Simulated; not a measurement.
Varying the input for YNiC$_{2}$

The reference input for the program (plane-wave DFT with PAW):

```yaml
crystal:
  lattice:
    - [3.61051776, 0.0, 0.0]
    - [0.0, 2.24279581, 2.99123466]
    - [0.0, -2.24279581, 2.99123466]
  atoms:
    - { symbol: "Y", position: [0.0, 0.00313647, 0.00313647] }
    - { symbol: Ni, position: [0.5, 0.61343209, 0.61343209], spin: 2.0 }
    - { symbol: C, position: [0.5, 0.45584038, 0.15059106] }
    - { symbol: C, position: [0.5, 0.15059106, 0.45584038] }
basis:
  ecutwfc: 420
kpoints:
  mp_grid: { grid: [4, 4, 4] }
hamiltonian:
  xc: pbe
scf:
  occupations: { method: gaussian, width: 0.1 }
  lower_state_search: "off"
output:
  forces: true
  stress: true
  eigenvalues: true
  populations: true
magnetization:
  spin_polarized: true
```

Command:

```bash
dft run input.yaml --threads 1 --pin off --max-ram 1331MiB --backend cpu --events-out ev --progress --plain --runs-dir out
```

The run converges in 15 SCF iterations on 21 irreducible k-points: pressure 2.25 GPa, largest force 0.146 eV/Å, no gap, cell moment 0.00 μB. It warns that the starting moments were lost.

The inputs are trials, many of them unsound on purpose. Their numbers show the effect of the settings and aren't properties of the material. Each trial's input is given as a difference from the reference's; energies are extrapolated to zero smearing where there is one, and pressure is positive in compression.

Trial 1:

```diff
 crystal:
   atoms:
-    - { symbol: "Y", position: [0.0, 0.00313647, 0.00313647] }
-    - { symbol: Ni, position: [0.5, 0.61343209, 0.61343209], spin: 2.0 }
+    - { symbol: "Y", position: [0.0, 0.00313647, 0.00313647], spin: 0.1 }
+    - { symbol: Ni, position: [0.5, 0.61343209, 0.61343209], spin: 0.1 }
 kpoints:
-  mp_grid: { grid: [4, 4, 4] }
+  mp_grid: { kspacing: 1.1 }
 hamiltonian:
+  dispersion: d3bj
 scf:
+  convergence: { dr2_threshold: "1e-6 eV" }
```

The run converges in 17 SCF iterations on 6 irreducible k-points: pressure -2.41 GPa, largest force 0.908 eV/Å, no gap, cell moment 0.00 μB. It warns that the count of filled bands differs between k-points; that the SCF threshold is loose for the forces; that the starting moments were lost; that the SCF threshold is loose for the stress.

Trial 2 (volume scaled):

```diff
 crystal:
   lattice:
-    - [3.61051776, 0.0, 0.0]
-    - [0.0, 2.24279581, 2.99123466]
-    - [0.0, -2.24279581, 2.99123466]
+    - [3.7043391148, 0.0, 0.0]
+    - [0.0, 2.301076133, 3.0689635917]
+    - [0.0, -2.301076133, 3.0689635917]
   atoms:
-    - { symbol: Ni, position: [0.5, 0.61343209, 0.61343209], spin: 2.0 }
+    - { symbol: Ni, position: [0.5, 0.61343209, 0.61343209] }
 basis:
-  ecutwfc: 420
+  ecutwfc: 340
 kpoints:
-  mp_grid: { grid: [4, 4, 4] }
+  mp_grid: { kspacing: 1.2 }
 hamiltonian:
-  xc: pbe
+  xc: pbesol
 scf:
-  occupations: { method: gaussian, width: 0.1 }
-  lower_state_search: "off"
+  occupations: { method: cold }
+  mixing: { beta: 0.34, preconditioner: kerker_dos }
+  max_iter: 80
+  convergence: { dr2_threshold: "1e-10 eV" }
 output:
-  populations: true
-magnetization:
-  spin_polarized: true
```

The run converges in 14 SCF iterations on 6 irreducible k-points: pressure -15.66 GPa, largest force 1.790 eV/Å, no gap. It warns that the cutoff lies under the recommended one, 420 eV for these potentials.

Trial 3:

```diff
 crystal:
   atoms:
-    - { symbol: Ni, position: [0.5, 0.61343209, 0.61343209], spin: 2.0 }
+    - { symbol: Ni, position: [0.5, 0.61343209, 0.61343209] }
 kpoints:
-  mp_grid: { grid: [4, 4, 4] }
+  mp_grid: { grid: [1, 1, 1] }
 scf:
-  lower_state_search: "off"
 output:
-  populations: true
-magnetization:
-  spin_polarized: true
```

The run converges in 10 SCF iterations on 1 irreducible k-point: energy 1.24 eV per atom above the reference, pressure 14.28 GPa, largest force 6.395 eV/Å, no gap.

Trial 4:

```diff
 crystal:
   atoms:
-    - { symbol: Ni, position: [0.5, 0.61343209, 0.61343209], spin: 2.0 }
+    - { symbol: Ni, position: [0.5, 0.61343209, 0.61343209] }
 kpoints:
-  mp_grid: { grid: [4, 4, 4] }
+  mp_grid: { grid: [2, 2, 2] }
 scf:
-  lower_state_search: "off"
 output:
-  populations: true
-magnetization:
-  spin_polarized: true
```

The run converges in 6 SCF iterations on 6 irreducible k-points: energy 8.34 meV per atom above the reference, pressure 1.66 GPa, largest force 0.911 eV/Å, no gap.

Trial 5:

```diff
 crystal:
   atoms:
-    - { symbol: Ni, position: [0.5, 0.61343209, 0.61343209], spin: 2.0 }
+    - { symbol: Ni, position: [0.5, 0.61343209, 0.61343209] }
 basis:
-  ecutwfc: 420
+  ecutwfc: "10 Ha"
 scf:
+  max_iter: 20
 output:
-  populations: true
-magnetization:
-  spin_polarized: true
```

The run converges in 7 SCF iterations on 21 irreducible k-points: energy 393 meV per atom above the reference, pressure 2.30 GPa, largest force 0.509 eV/Å, no gap. It warns that the cutoff lies under the recommended one, 420 eV for these potentials.

Trial 6:

```diff
 crystal:
   atoms:
-    - { symbol: Ni, position: [0.5, 0.61343209, 0.61343209], spin: 2.0 }
+    - { symbol: Ni, position: [0.5, 0.61343209, 0.61343209] }
 basis:
-  ecutwfc: 420
+  ecutwfc: 260
 kpoints:
-  mp_grid: { grid: [4, 4, 4] }
+  mp_grid: { grid: [2, 2, 2] }
 scf:
-  lower_state_search: "off"
+  n_extra_bands: 2
 output:
-  populations: true
+accuracy: low
-magnetization:
-  spin_polarized: true
```

The run converges in 7 SCF iterations on 6 irreducible k-points: energy 589 meV per atom above the reference, pressure 2.70 GPa, largest force 0.576 eV/Å, no gap. It warns that the cutoff lies under the recommended one, 420 eV for these potentials.

Wall-clock times with 4 atoms in the input: PBE single point (5 runs), 1.6 to 14 s each; PBEsol single point, 3.4 s; PBE+D3(BJ) single point, 5.2 s. They ran on one thread (processor not recorded). This isn't a like-for-like benchmark. The program was a development build.
